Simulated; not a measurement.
**AlGaN$_{2}$: pressure against volume**

AlGaN$_{2}$, P3m1, a = 3.119 Å, c = 5.052 Å. The structure is a Materials Project entry; whether it is the stable form wasn't checked. The program: LDA, PAW, 420 eV, Γ-centred 12×12×6 mesh on 4 atoms, Gaussian smearing 0.02 eV; no spin polarisation. Shape and atoms are relaxed at each volume; pressure is positive in compression.

```
V (Å³/atom) P (GPa)
      9.366        ?
      9.686    23.69
     10.005    14.55
     10.324     6.72
     10.644     0.00
     10.963    -5.76
     11.282   -10.70
     11.708   -16.20
```

Problem. Take V0 = 10.644 Å³/atom, fit the third-order Birch–Murnaghan form to the other rows, and predict the missing pressure.

Solution. With the Eulerian strain f = ½[(V0/V)^(2/3) − 1] and y = P/[3f(1 + 2f)^(5/2)], the form is the line y = B0 + 1.5 B0 (B0′ − 4) f. Rows (f, y): 0.03245, 207.9; 0.02107, 207.6; 0.01028, 207.1; -0.00975, 206.9; -0.01903, 206.5; -0.03077, 205.7. Means f = 0.0007083, y = 206.95; Σ(Δf)² = 0.003004, ΣΔfΔy = 0.09358; the slope is their ratio. y = 206.9 + 31.16 f GPa, so B0 = 206.9 GPa and B0′ = 4 + 2 × (31.16)/(3 × 206.9) = 4.10. At V = 9.366, f = 0.04451, y = 208.29 and P = 34.42 GPa. The run gave 34.36 GPa, so the fit is 0.06 GPa too high, a small miss on the scale of the series.

Wall times with 4 atoms in the input, where recorded: LDA cell relaxation, 27 s on one thread of Intel Xeon 6975P-C (Granite Rapids); LDA fixed-volume relaxation (7 runs), 46 to 65 s each on one thread of AMD EPYC (Zen 3). The times give a sense of scale, and aren't a controlled comparison. The hosts were shared with other jobs. The program was a development build.
